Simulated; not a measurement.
# B interstitial in MgO

The task here is to estimate one member of a computed series from the others.

Program: an electronic-structure code. Level of theory: DFT PBE, scalar-relativistic, plane waves, PAW. These are calculated values, not measurements.

4 further runs of the same task are left out: 4 set aside as unsound or not needed.

## The structure to begin with

The structure is cubic, space group Fm-3m (No. 225). The conventional cell has a = 4.254 Å, b = 4.254 Å, c = 4.254 Å, α = 90.00°, β = 90.00°, γ = 90.00°. Mg (site symmetry m-3m) is surrounded by 6 O at 2.13 Å. O (site symmetry m-3m) has 6 Mg at 2.13 Å in its first shell of neighbours.

Coordinates:

```cif
data_structure
_symmetry_space_group_name_H-M 'P 1'
_symmetry_Int_Tables_number 1
_cell_length_a 3.0077
_cell_length_b 3.0077
_cell_length_c 3.0077
_cell_angle_alpha 60.000
_cell_angle_beta 60.000
_cell_angle_gamma 60.000
_cell_volume 19.24
loop_
_atom_site_label
_atom_site_type_symbol
_atom_site_fract_x
_atom_site_fract_y
_atom_site_fract_z
_atom_site_occupancy
Mg1 Mg 0.00000 0.00000 0.00000 1
O1 O 0.50000 0.50000 0.50000 1
```

It goes back to an entry of the Materials Project.

It is the result of an earlier relaxation at this level (volume 9.62 Å³/atom; gap on the mesh: 4.46 eV).

The host's static dielectric tensor, from an earlier linear-response run, has a mean of 11.19.

The perfect supercell (rows 1 -3 1; 1 1 1; -3 1 1 in vectors of this cell) comes from an earlier run at this level (32 atoms, E(σ→0) -39906.2256 eV, gap 5.90 eV on its own mesh).

The first run:

input.yaml reads:

```yaml
crystal:
  lattice:
    - [-4.2535896556, 4.2535896556, -4.2535896556]
    - [4.2535896556, 4.2535896556, 4.2535896556]
    - [4.2535896556, -4.2535896556, -4.2535896556]
  atoms:
    - { symbol: Mg, position: [0.25, 0.75, 0.0] }
    - { symbol: Mg, position: [0.0017606257, 0.0030112914, -0.0059376502], spin: 0.111 }
    - { symbol: Mg, position: [0.5, 0.75, 0.75] }
    - { symbol: Mg, position: [0.7509483824, 0.2437844198, -0.0059057415], spin: 0.111 }
    - { symbol: Mg, position: [0.25, 0.0, 0.75] }
    - { symbol: Mg, position: [0.5, 0.5, 0.0] }
    - { symbol: Mg, position: [0.0067618084, 0.2490033567, 0.745236506], spin: 0.111 }
    - { symbol: Mg, position: [0.75, 0.75, 0.5] }
    - { symbol: Mg, position: [0.5, 0.0, 0.5] }
    - { symbol: Mg, position: [0.75, 0.5, 0.75] }
    - { symbol: Mg, position: [0.0, 0.75, 0.25] }
    - { symbol: Mg, position: [0.25, 0.25, 0.5] }
    - { symbol: Mg, position: [0.0, 0.5, 0.5] }
    - { symbol: Mg, position: [0.75, 0.0, 0.25] }
    - { symbol: Mg, position: [0.5, 0.25, 0.25] }
    - { symbol: Mg, position: [0.2414461923, 0.4924743696, 0.2379417448], spin: 0.111 }
    - { symbol: O, position: [0.25, 0.5, 0.75] }
    - { symbol: O, position: [0.0, 0.75, 0.75] }
    - { symbol: O, position: [0.5, 0.5, 0.5] }
    - { symbol: O, position: [0.7614524995, -0.0081102367, 0.7466286931], spin: 0.111 }
    - { symbol: O, position: [0.25, 0.75, 0.5] }
    - { symbol: O, position: [0.5, 0.25, 0.75] }
    - { symbol: O, position: [0.0, 0.0, 0.5] }
    - { symbol: O, position: [0.75, 0.5, 0.25] }
    - { symbol: O, position: [0.5, 0.75, 0.25] }
    - { symbol: O, position: [0.75, 0.25, 0.5] }
    - { symbol: O, position: [-0.004750103, 0.4977842897, -0.0010725237], spin: 0.111 }
    - { symbol: O, position: [0.25, 0.0, 0.25] }
    - { symbol: O, position: [0.0089922088, 0.2632862945, 0.2537382314], spin: 0.111 }
    - { symbol: O, position: [0.75, 0.75, 0.0] }
    - { symbol: O, position: [0.5, 0.0, 0.0] }
    - { symbol: O, position: [0.2651927082, 0.2448178483, 0.0015860073], spin: 0.111 }
    - { symbol: B, position: [0.0006428521, 0.2462176013, -0.0172823453], spin: 0.111 }
  host:
    lattice:
      - [0.0, 2.1267948278, 2.1267948278]
      - [2.1267948278, 0.0, 2.1267948278]
      - [2.1267948278, 2.1267948278, 0.0]
    atoms:
      - { symbol: Mg, position: [0.0, 0.0, 0.0] }
      - { symbol: O, position: [0.5, 0.5, 0.5] }
basis:
  ecutwfc: 420
  xc_grid: 2
kpoints:
  mp_grid: { grid: [2, 2, 2], shift: [0.5, 0.5, 0.5] }
hamiltonian:
  xc: pbe
scf:
  occupations: { method: gaussian, width: 0.01 }
output:
  forces: true
  stress: false
  eigenvalues: true
  populations: true
  charged_corrections:
    defect_position: [0.0, 0.25, 0.0]
    epsilon: [[11.1915, 0.0, 0.0], [0.0, 11.1915, 0.0], [0.0, 0.0, 11.1915]]
  write_density: true
  write_potential: true
  elf: true
  volumetric_format: npy
magnetization:
  spin_polarized: true
relax:
  adjacent_minimum: "off"
  f_tol: 0.025
  max_steps: 45
```

On the command line:

```console
$ dft run input.yaml --threads 4 --pin off --max-ram 10240MiB --backend cpu --events-out ev --progress --plain --runs-dir out
```

Among the steps run: Charge state 0; More of the same log: B interstitial, charge +0, atoms relaxed at the host's cell; Relaxing the defect, charge +1; Relaxing the defect, charge +2; Relaxing the defect, charge +3.

One of the session's tables, all rows but one given; the rest of the session is left out.

It belongs to the step «Energies of the defect». 

| charge | E(defect cell) - E(host) (eV) | largest move (Å) |
| --- | --- | --- |
| +3 | -184.713 | 2.09 |
| +2 | -171.103 | 1.94 |
| +1 | ? | ? |
| 0 | -148.226 | 1.75 |

**Question.** Estimate the row for charge = +1.

Worked estimate for «E(defect cell) - E(host) (eV)». A straight line through the neighbours (2, -171.103) and (0, -148.226) gives -171.103 + (-148.226 + 171.103) × (1 − 2) / (0 − 2) = -159.665; a parabola fitted to 3 rows on both sides gives -158.941.

**Answer.** E(defect cell) - E(host) (eV): -159.789; largest move (Å): 1.76. In «E(defect cell) - E(host) (eV)» the line misses by +0.124 and the parabola by +0.848.

The charged cells could not be placed against the host's band edges, so their energies stand uncorrected.

Run times: 9 of the runs behind this took 0.75 s to 5 min of wall time each (median 8.2 s), on 4 threads of Arm Neoverse V1 or Intel Xeon Platinum 8488C (Sapphire Rapids). Of these: PBE single point (32 atoms), 2.4 s; PBE cell relaxation (2 atoms), 2.6 s; PBE phonon run, 3.8 s; PBE relaxation (4 runs, 33 atoms), 26 s to 5 min each. Each time covers all that its run computed. The machines were shared with other jobs. The program was a development build.
